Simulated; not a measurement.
**Debugging a calculation of HgTe**

Someone meant to compute HgTe with PBE, plane waves and PAW and wrote this input.

```yaml
crystal:
  lattice:
    - [8.7975053746, 0.0, 0.0]
    - [-4.3987526873, 7.6188631443, 0.0]
    - [0.0, 0.0, 19.6969797251]
  atoms:
    - { symbol: Hg, position: [0.31614153, 0.31614153, 0.0] }
    - { symbol: Hg, position: [0.0, 0.68385847, 0.6666666667] }
    - { symbol: Hg, position: [0.68385847, 0.0, 0.3333333333] }
    - { symbol: Te, position: [0.48557095, 0.48557095, 0.5] }
    - { symbol: Te, position: [0.0, 0.51442905, 0.1666666667] }
    - { symbol: Te, position: [0.51442905, 0.0, 0.8333333333] }
basis:
  ecutwfc: 420
kpoints:
  mp_grid: { grid: [3, 3, 1] }
hamiltonian:
  xc: pbe
scf:
  occupations: { method: gaussian, width: 0.1 }
  max_iter: 53
output:
  forces: true
  stress: true
  eigenvalues: true
```

Command:

```bash
dft run input.yaml --threads 1 --pin off --max-ram 2560MiB --backend cpu --events-out ev --progress --plain --runs-dir out
```

Output, shortened (HF is the Harris–Foulkes energy, dr2 the density residual in eV):

```text
Pseudopotential: Hg, paw, valence charge 20, recommended cutoff 420 eV (normal)
Pseudopotential: Te, paw, valence charge 16, recommended cutoff 420 eV (normal)
Crystal: 6 atoms, lattice volume = 1320.229 Å³
Basis set: ecut = 420 eV, 25715 PW (Γ), exchange–correlation on 120×120×270 points (8 copies of the dense FFT grid, shifted against one another)
Bands: 65, of which v1, the nominal top of the filled ones, is band 54 counted from 1 (53 counted from 0)
Symmetry: 6 space group operations
Space group: P3121 (ITA 152), of the structure as read, at distance tolerance 1.1e-4 Å
k-points: 3 of 9 (time reversal used)
Initial density: superposition of atomic densities, corrected by the library's trained network
SCF iter   1: HF=-62370.890424 eV  Δρ=2.53e-4  dr2=1.51e-3
SCF iter   2: HF=-62370.893042 eV  Δρ=9.82e-4  dr2=1.75e-2
SCF iter   3: HF=-62370.891911 eV  Δρ=3.21e-4  dr2=1.90e-3
SCF iter   4: HF=-62370.891780 eV  Δρ=8.86e-5  dr2=1.67e-4
   ...
SCF iter   9: HF=-62370.892020 eV  Δρ=1.27e-5  dr2=3.11e-6
SCF iter  10: HF=-62370.892020 eV  Δρ=4.48e-6  dr2=4.66e-7
SCF iter  11: F=-62370.892020 eV  HF=-62370.892020 eV  Δρ=1.84e-6  dr2=7.64e-8
SCF 1 converged in 11 iterations: F = -62370.892020 eV  dr2 = 7.64e-8
SCF converged after 11 iterations
Free energy (F): -62370.892020 eV
E sigma→0 (E₀):  -62370.665654 eV
Entropy (-TS):   -0.452732 eV (-75.455 meV/atom)
Fermi energy:    -3.843303 eV
--- Forces (eV/Å), atoms counted from 1 ---
  atom   1  Hg    -0.00168925    -0.00292587     0.00000000
  atom   2  Hg    -0.00168925     0.00292587    -0.00000000
  atom   3  Hg     0.00337851     0.00000000     0.00000000
  atom   4  Te     0.01804459     0.03125415    -0.00000000
  atom   5  Te     0.01804459    -0.03125415     0.00000000
  atom   6  Te    -0.03608919     0.00000000    -0.00000000
--- Stress (GPa, compression-positive) ---
       -0.047038       0.000000       0.000000
        0.000000      -0.047038       0.000000
        0.000000       0.000000      -0.059610
  P = ⅓ Tr σ = -0.0512 GPa (-0.512 kbar)
```

Question: Which fault does the input hold?
A. A smearing wider than the gap allows
B. A charge on a gapped cell under fixed occupations
C. A total moment locked at a wrong value
D. A cutoff meant in rydberg typed as eV
E. Lattice vectors in bohr read as angstrom

Answer: E. Every length is 1.89 times too long, so the atoms are nearly free. The cure is the vectors in angstrom.

Mended input, as a difference (which also takes the mesh and smearing and iteration limit of the reference run):

```diff
 crystal:
   lattice:
-    - [8.7975053746, 0.0, 0.0]
-    - [-4.3987526873, 7.6188631443, 0.0]
-    - [0.0, 0.0, 19.6969797251]
+    - [4.6554375016, 0.0, 0.0]
+    - [-2.3277187508, 4.0317271421, 0.0]
+    - [0.0, 0.0, 10.42318864]
 kpoints:
-  mp_grid: { grid: [3, 3, 1] }
+  mp_grid: { grid: [6, 6, 4] }
 scf:
-  occupations: { method: gaussian, width: 0.1 }
-  max_iter: 53
+  occupations: { method: gaussian, width: 0.02 }
```

The mended run converges, with a pressure of 1.05 GPa, a largest force of 0.145 eV/Å, a gap on the mesh of 0.65 eV. The faulty run's energy lay 1.70 eV per atom higher.

The mended run took 78 s on 1 thread of AMD EPYC (Zen 3), with other jobs on the host, peak memory 0.54 GiB.

This form isn't the usual stable structure of the compound.